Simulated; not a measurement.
# CaMg$_{2}$As$_{2}$ single point

input.yaml

```yaml
crystal:
  lattice:
    - [2.180617, 3.77694, 0.0]
    - [-2.180617, 3.77694, 0.0]
    - [0.0, 0.0, 7.164885]
  atoms:
    - { symbol: Ca, position: [0.0, 0.0, 0.0] }
    - { symbol: Mg, position: [0.3333, 0.3334, 0.6342] }
    - { symbol: Mg, position: [0.6667, 0.6666, 0.3658] }
    - { symbol: As, position: [0.3333, 0.3334, 0.2507] }
    - { symbol: As, position: [0.6667, 0.6666, 0.7493] }
  symmetry: { tolerance: 0.0003 }
kpoints:
  mp_grid: { grid: [7, 7, 4], shift: [0, 0, 0] }
  band_path:
    path:
      - [0.0, 0.0, 0.0]
      - [0.50000004, 4.0e-08, 0.0]
      - [0.6666667, 0.33333337, 0.0]
      - [0.0, 0.0, 0.0]
      - [0.0, 0.0, 0.5]
      - [0.50000004, 4.0e-08, 0.5]
      - [0.6666667, 0.33333337, 0.5]
      - [0.0, 0.0, 0.5]
      - [0.50000004, 4.0e-08, 0.5]
      - [0.50000004, 4.0e-08, 0.0]
      - [0.6666667, 0.33333337, 0.5]
    npoints: 6
magnetization:
  spin_polarized: false
scf:
  occupations: { method: fermi_dirac }
  lower_state_search: "off"
  max_iter: 200
hamiltonian:
  pseudopotentials: { kind: paw }
  xc: pbe
basis:
  ecutwfc: 420
  fft_grid_basis: typed
output:
  forces: true
  stress: true
  eigenvalues: true
  bader: true
  populations: true
  elf: true
  write_potential: true
  volumetric_format: npy
  dos:
    e_range: [-12, 8]
    de: 0.05
    projected: { site_lists: { As: [As], Ca: [Ca], Mg: [Mg] } }
checkpoint:
  read: saved_state
```

The run starts from an earlier solution of this cell. 

Parts of the output:

```
Warning: the atoms were moved onto the symmetric positions of the space group found under crystal.symmetry.tolerance 3.0e-4 (fractional; no operation is sought that the atoms, as they stand in a round, miss by more than twice it, and no atom is moved by as much as it), and the run uses the moved positions.
Pseudopotentials: kind: paw
Pseudopotential: Ca, paw, valence charge 10, recommended cutoff 420 eV (normal), Ca.paw
Pseudopotential: Mg, paw, valence charge 10, recommended cutoff 420 eV (normal), Mg.paw
Pseudopotential: As, paw, valence charge 15, recommended cutoff 420 eV (normal), As.paw
Functional definition: PBE
  exchange = pbe_x(kappa = kappa, mu = beta*pi^2/3)
  correlation = pbe_c(beta = beta)
Crystal: 5 atoms, lattice volume = 118.021 Å³
Basis set: ecut = 420 eV, 2309 PW (Γ), exchange–correlation on 60×60×96 points (8 copies of the dense FFT grid, shifted against one another)
Bands: 36, of which v1, the nominal top of the filled ones, is band 30 counted from 1 (29 counted from 0)
Symmetry: 12 space group operations
Space group: P-3m1 (ITA 164), of the structure as read, at distance tolerance 1.5e-3 Å
k-points: 28 of 196
Initial density: read from a saved state, or passed on in memory by an earlier SCF of this step, an earlier step, the calling program or the single point that the run made first
Functional: x = pbe(κ = 0.804, μ = 0.2195), c = pbe(β = 0.0667)
SCF iter   1: F=—  Δρ=3.51e-4  dr2=1.96e-4
SCF iter   2: F=—  Δρ=1.92e-4  dr2=5.57e-5
SCF iter   3: F=—  Δρ=5.31e-5  dr2=5.10e-6
SCF iter   4: F=—  Δρ=1.84e-5  dr2=7.16e-7
SCF iter   5: F=-15381.4831 eV  Δρ=7.13e-6  dr2=7.43e-8
Free energy (F): -15381.4831 eV
Harris-Foulkes:  -15381.4831 eV  (|F-HF|=5.97e-8)
Internal energy: -15381.4830 eV  (E = F + TS)
E sigma→0 (E₀):  -15381.4830 eV
Entropy (-TS):   -0.0001 eV (-0.027 meV/atom)
Fermi energy:    7.7091 eV
--- Per-component energies (eV) ---
  E_band       = -1340.6303
  E_kinetic    = 637.6150
  E_local      = -7831.6102  (includes V_loc(G=0)·N_el)
  E_nonlocal   = -1086.8805
  E_hartree    = 3502.2524
  E_xc         = -355.3997
  E_vxc        = -406.9471  (∫ρ·V_xc dr)
  E_paw        = -5114.0154  (= ΣΔE_a)
  E_vpaw       = 342.6906  (= ΣTr[D̂ρ^β])
  E_aug_tail   = 0.0000  (compensation charges beyond the density's cutoff)
  E_ewald      = -5133.4447
  E_smearing   = -0.0001  (= −TS)
--- Forces (eV/Å), atoms counted from 1 ---
  atom   1  Ca     0.0000     0.0000     0.0000
  atom   2  Mg     0.0000     0.0000    -0.0263
  atom   3  Mg     0.0000     0.0000     0.0263
  atom   4  As     0.0000     0.0000    -0.0860
  atom   5  As     0.0000     0.0000     0.0860
--- Stress (GPa, compression-positive) ---
        0.4389       0.0000       0.0000
        0.0000       0.4389       0.0000
        0.0000       0.0000      -0.0058
  P = ⅓ Tr σ = 0.2907 GPa (2.907 kbar)
--- Löwdin populations: 5 sites ---
  site symbol       q [e]
     0     Ca      8.4460
     1     Mg      8.6700
     2     Mg      8.6700
     3     As     16.8006
     4     As     16.8006
  spilling = 0.0102 (of n_electrons = 60.0000)
--- Bader charges: 5 sites ---
  site symbol  charge [e]  shift [e]
     0     Ca      1.4055     0.0000
     1     Mg      1.5282     0.0005
     2     Mg      1.5282     0.0005
     3     As     -2.2309     0.0005
     4     As     -2.2310     0.0005
```

Total energies depend on the potentials used, so only differences within one code and one set of settings carry meaning.

Origin: a database entry at a rescaled volume.

Cost: the run behind this (5 atoms in its input) took 40 s on one thread (processor not recorded). The program was a development build.
